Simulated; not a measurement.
Method: DFT PBE, scalar-relativistic, plane waves, PAW, and for the lanthanide a 4f-in-core norm-conserving potential. Settings: cutoff 660 eV, Γ-centred meshes spaced at most about 0.3 Å⁻¹ (2π included), Gaussian smearing. No spin polarisation.

All energies are static (0 K, no zero-point motion).

Question: Order these relaxed structures of PrBr3 by energy, lowest first, with the energy over the lowest of them.
A.

```
Pr Br
1.0
     4.78493    0.00000    0.00000
     0.00000    4.78493    0.00000
     0.00000    0.00000    4.78493
Pr Br
1 3
Direct
  0.00000 0.00000 0.00000
  0.00000 0.50000 0.50000
  0.50000 0.50000 0.00000
  0.50000 0.00000 0.50000
```

B.

```
Pr Br
1.0
     7.30861   -2.96454    0.00000
     7.30861    2.96454    0.00000
    -1.36159    0.00000    7.45869
Pr Br
2 6
Direct
  0.82772 0.54870 0.51116
  0.54870 0.82772 0.01115
  0.07358 0.30289 0.15537
  0.30289 0.07358 0.65537
  0.73621 0.91919 0.34014
  0.91919 0.73621 0.84014
  0.45729 0.64038 0.24362
  0.64038 0.45729 0.74362
```

C.

```
Pr Br
1.0
     3.47548    2.00657    3.70903
    -3.47548    2.00657    3.70903
     0.00000   -4.01313    3.70903
Pr Br
1 3
Cartesian
  0.0000 0.0000 0.0000
  1.1881 -2.0578 5.5635
  1.1881 2.0578 5.5635
  -2.3761 0.0000 5.5635
```

D.

```
Pr Br
1.0
     8.12386    0.00000    0.00000
    -4.06193    7.03547    0.00000
     0.00000    0.00000    4.42372
Pr Br
2 6
Direct
  0.66667 0.33333 0.25000
  0.33333 0.66667 0.75000
  0.30122 0.38927 0.25000
  0.91195 0.30122 0.75000
  0.61073 0.91195 0.25000
  0.69878 0.61073 0.75000
  0.08804 0.69878 0.25000
  0.38927 0.08804 0.75000
```

Answer: D (0 meV/atom), B (47 meV/atom), C (95 meV/atom), A (617 meV/atom). Forms: D P6_3/m; B Cc; C R32; A Pm-3m. Counting Br atoms around Pr (those within 1.25 times the shortest such distance or 1.15 times the sum of covalent radii, 1.27 where that leaves under three): D has Pr 9; B has Pr 7; C has Pr 6; A has Pr 12. Origin: A and C, invented; B, invented, then shaken at random and relaxed again; D, reached from a cell as deposited in COD, among other starts. Shaken at random and relaxed again, C came back.

No dispersion correction is applied, so the spacing and binding between layers, chains or molecules are poorly described (Cc), and this can change margins and order among such cells. Cells without such a test can be saddle points. Some types were kept out of the candidates beforehand, so the set may lack a known form.

The lanthanide is trivalent by construction, without f bands, f moments or other valences.
